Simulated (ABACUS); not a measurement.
Wanted: an ASE script for an ABACUS 3.10.1 run.

```yaml
Task: single point
Functional: PBE
Potentials_or_basis: PseudoDojo NC SR 0.4.1 PBE standard
Cutoff: 1361 eV
Density_cutoff: 5442 eV
Basis: DZP LCAO (the cutoffs set its grid)
k_mesh: 5 × 5 × 4
Occupations: fermi-dirac, width 0.05 eV
Spin: no spin polarisation
Radial_cutoff_of_the_potentials_pseudo_rcut: 7 bohr
Orbital_files: Ga Ga_confined-atom_8au_2s2p2d.orb, O O_confined-atom_6au_2s2p1d.orb
SCF_threshold_on_the_density: 1e-07
Max_SCF_steps: 100
Eigensolver: genelpa
Mixing: broyden
Mixing_share: 0.7
Symmetry_key: 1
Bands: 53
```

The structure of Ga2O3 lies in POSCAR:

```
Ga2O3
1.0
    2.3173986268      1.3084802853      4.3969393206
   -2.5515062154      1.4781029285      4.4732788010
    0.0302468310     -2.9142297723      4.4752966921
Ga O
4 6
Direct
    0.3553244100      0.3576517600      0.3548632800
    0.1425823200      0.1442742200      0.1480931700
    0.6468463500      0.6419328800      0.6452237600
    0.8592894300      0.8523076500      0.8544967900
    0.5515900100      0.9481765900      0.2505836600
    0.2498911000      0.5524962900      0.9485709500
    0.9446932100      0.2544862100      0.5497006100
    0.4476117200      0.0548504200      0.7469451800
    0.7492186700      0.4434973300      0.0559413900
    0.0529527900      0.7503266700      0.4455812100
```

The cell isn't the ideal one: cell strained by -0.03 along c.

One way to write it, as run:

run_abacus.py

```python
"""ABACUS run from a structure file: ASE reads it, the script writes STRU, KPT and INPUT."""
import re
import subprocess
from ase.io import read
from ase.units import Bohr

atoms = read("POSCAR")
atoms = atoms[(-atoms.numbers).argsort(kind="stable")]  # ABACUS lists atoms element by element
pseudo = {'Ga': 'Ga.upf', 'O': 'O.upf'}
orbital = {'Ga': 'Ga_confined-atom_8au_2s2p2d.orb', 'O': 'O_confined-atom_6au_2s2p1d.orb'}
magmoms = None
kmesh = [5, 5, 4]
params = {
    'suffix': 'Ga2O3',
    'calculation': 'scf',
    'basis_type': 'lcao',
    'pseudo_dir': './',
    'orbital_dir': './',
    'symmetry': 1,
    'dft_functional': 'pbe',
    'ecutwfc': 100,
    'pseudo_rcut': 7,
    'nspin': 1,
    'nbands': 53,
    'ks_solver': 'genelpa',
    'smearing_method': 'fd',
    'smearing_sigma': 0.00367493,
    'scf_thr': 1e-07,
    'scf_nmax': 100,
    'mixing_type': 'broyden',
    'mixing_beta': 0.7,
    'cal_force': 1,
    'cal_stress': 1,
    'out_mul': 1,
}

symbols = atoms.get_chemical_symbols()
elements = list(dict.fromkeys(symbols))
lines = ["ATOMIC_SPECIES"] + [f"{e} {atoms.get_masses()[symbols.index(e)]:.4f} {pseudo[e]}" for e in elements]
if orbital:
    lines += ["", "NUMERICAL_ORBITAL"] + [orbital[e] for e in elements]
lines += ["", "LATTICE_CONSTANT", f"{1 / Bohr:.10f}", "", "LATTICE_VECTORS"]
lines += [" ".join(f"{x:.10f}" for x in v) for v in atoms.cell]
lines += ["", "ATOMIC_POSITIONS", "Direct"]
for e in elements:
    lines += ["", e, "0.0", str(symbols.count(e))]
    for i, p in enumerate(atoms.get_scaled_positions(wrap=False)):
        if symbols[i] == e:
            mag = "" if magmoms is None else " mag " + " ".join(str(x) for x in (magmoms[i] if isinstance(magmoms[i], list) else [magmoms[i]]))
            lines.append(" ".join(f"{x:.10f}" for x in p) + " 1 1 1" + mag)
open("STRU", "w").write("\n".join(lines) + "\n")
open("KPT", "w").write("K_POINTS\n0\nGamma\n%d %d %d 0 0 0\n" % tuple(kmesh))
open("INPUT", "w").write("INPUT_PARAMETERS\n" + "".join(f"{k:<20s}{v}\n" for k, v in params.items()))

done = subprocess.run(['mpirun', '-np', '4', 'abacus'])
if done.returncode:
    raise SystemExit(done.returncode)
log = open("OUT.Ga2O3/running_scf.log").read()
print("final energy (eV):", re.findall(r"FINAL_ETOT_IS (\S+)", log))
```

Potentials or basis: PseudoDojo NC SR 0.4.1 PBE standard, DZP LCAO (the cutoffs set its grid).

The run is started by

```console
$ OMP_NUM_THREADS=1 python run_abacus.py > log
```

It gave:

```json
{
 "Pressure": "22.3 GPa",
 "Largest force": "0.942 eV/Å",
 "Band gap on the k mesh": "3.09 eV, indirect (least direct gap 3.31 eV)",
 "Mulliken charges": "Ga +0.84, +0.85, +0.86; O -0.58, -0.55, -0.57 e"
}
```

Caveat: the atomic orbitals were generated for these runs and aren't a published set; Mulliken charges move with the basis; an odd mesh through Γ misses points on the zone boundary, where band edges often lie; the basis of atomic orbitals isn't converged, which shifts pressures, moduli and gaps.

It took 38 s on 4 MPI ranks on Intel(R) Xeon(R) 6975P-C (Granite Rapids), with other jobs on the host, peak memory 0.68 GiB a rank.
